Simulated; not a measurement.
Relaxation of Al$_{4}$Ga$_{3}$BAs$_{8}$

Level of theory: DFT r2SCAN, scalar-relativistic, plane waves, PAW. Run with 500 eV cutoff, 6×6×6 k-mesh, Gaussian smearing of 0.02 eV, no spin polarisation.

What was changed: 1 of 4 Ga sites taken by B, cell and atoms relaxed.

Command:

```bash
dft run input.yaml --threads 2 --pin off --max-ram 5120MiB --backend cpu --events-out ev --progress --plain --runs-dir out
```

Input:

```yaml
crystal:
  lattice:
    - [0.0, 4.5406870822, 6.4606529668]
    - [-3.9323503638, -2.2703435411, 6.4606529668]
    - [3.9323503638, -2.2703435411, 6.4606529668]
  atoms:
    - { symbol: Al, position: [0.9999553569, 0.9999553569, 0.9999553569] }
    - { symbol: Al, position: [0.9999553569, 0.4999553569, 0.4999553569] }
    - { symbol: Al, position: [0.4999553569, 0.4999553569, 0.9999553569] }
    - { symbol: Al, position: [0.4999553569, 0.9999553569, 0.4999553569] }
    - { symbol: Ga, position: [0.5006942424, 0.5006942424, 0.5006942424] }
    - { symbol: B, position: [0.5006942424, 0.0006942424, 0.0006942424] }
    - { symbol: Ga, position: [0.0006942424, 0.0006942424, 0.5006942424] }
    - { symbol: Ga, position: [0.0006942424, 0.5006942424, 0.0006942424] }
    - { symbol: As, position: [0.1269731054, 0.1269731054, 0.1269731054] }
    - { symbol: As, position: [0.1269731054, 0.6269731054, 0.6269731054] }
    - { symbol: As, position: [0.6269731054, 0.6269731054, 0.1269731054] }
    - { symbol: As, position: [0.6269731054, 0.1269731054, 0.6269731054] }
    - { symbol: As, position: [0.6223782954, 0.6223782954, 0.6223782954] }
    - { symbol: As, position: [0.6223782954, 0.1223782954, 0.1223782954] }
    - { symbol: As, position: [0.1223782954, 0.1223782954, 0.6223782954] }
    - { symbol: As, position: [0.1223782954, 0.6223782954, 0.1223782954] }
basis:
  ecutwfc: 500
kpoints:
  mp_grid: { grid: [6, 6, 6] }
hamiltonian:
  xc: r2scan
scf:
  occupations: { method: gaussian, width: 0.02 }
output:
  forces: true
  stress: true
  eigenvalues: true
relax:
  adjacent_minimum: "off"
  f_tol: 0.015
  max_steps: 60
  cell: { stress_tol: 0.15 }
```

F is the free energy. Steps run on the plane waves of an earlier cell, but the last one, and at times one on the way, on a freshly chosen basis, so a repeated geometry can differ a little in energy.

Steps:

| step | F − F(1) (eV) | largest force component (eV/Å) | V (Å³/atom) | P (GPa) |
| --- | --- | --- | --- | --- |
| 1 | 0.0000 | 1.937 | 21.630 | 0.96 |
| 2 | -0.7757 | 0.194 | 21.499 | 0.43 |
| 3 | -0.7861 | 0.092 | 21.661 | -0.06 |
| 4 | -0.7880 | 0.014 | 21.634 | 0.00 |
| 5 | -0.7880 | 0.014 | 21.634 | 0.00 |

Relaxed structure:

```cif
data_structure
_symmetry_space_group_name_H-M 'P 1'
_symmetry_Int_Tables_number 1
_cell_length_a 7.8851
_cell_length_b 7.8851
_cell_length_c 7.8851
_cell_angle_alpha 59.934
_cell_angle_beta 59.934
_cell_angle_gamma 59.934
_cell_volume 346.14
loop_
_atom_site_label
_atom_site_type_symbol
_atom_site_fract_x
_atom_site_fract_y
_atom_site_fract_z
_atom_site_occupancy
Al1 Al 0.99950 0.99985 0.99985 1
Al2 Al 0.00000 0.50000 0.50000 1
Al3 Al 0.49985 0.49950 0.99985 1
Al4 Al 0.49985 0.99985 0.49950 1
Ga1 Ga 0.50055 0.50012 0.50012 1
B1 B 0.50026 0.00026 0.00026 1
Ga2 Ga 0.00012 0.00055 0.50012 1
Ga3 Ga 0.00012 0.50012 0.00055 1
As1 As 0.15589 0.11429 0.11429 1
As2 As 0.12495 0.62495 0.62495 1
As3 As 0.61429 0.65589 0.11429 1
As4 As 0.61429 0.11429 0.65589 1
As5 As 0.62544 0.62518 0.62518 1
As6 As 0.61454 0.11454 0.11454 1
As7 As 0.12518 0.12544 0.62518 1
As8 As 0.12518 0.62518 0.12544 1
```

The structure is trigonal, space group R3m (No. 160). The conventional cell has a = 7.877 Å, b = 7.877 Å, c = 19.324 Å, α = 90.00°, β = 90.00°, γ = 120.00°. Al (site symmetry m) is surrounded by 4 As at 2.41 to 2.49 Å. Al (site symmetry 3m) is surrounded by 4 As at 2.41 Å. Ga (site symmetry m) has 4 As at 2.42 to 2.49 Å as nearest neighbours. B (site symmetry 3m) is surrounded by 4 As at 2.21 to 2.22 Å. As (site symmetry m) has 1 B at 2.22 Å and 2 Ga at 2.49 Å and 1 Al at 2.49 Å as nearest neighbours. As (site symmetry 3m) has 1 Al at 2.41 Å and 3 Ga at 2.42 Å as nearest neighbours. Around As (site symmetry m) lie 3 Al at 2.41 Å and 1 Ga at 2.42 Å. As (site symmetry 3m) is surrounded by 1 B at 2.21 Å and 3 Al at 2.48 Å.

The run converged. Time: 4.9 min on 2 threads of Intel(R) Xeon(R) 6975P-C (Granite Rapids), on a shared host, peak memory 2.2 GiB.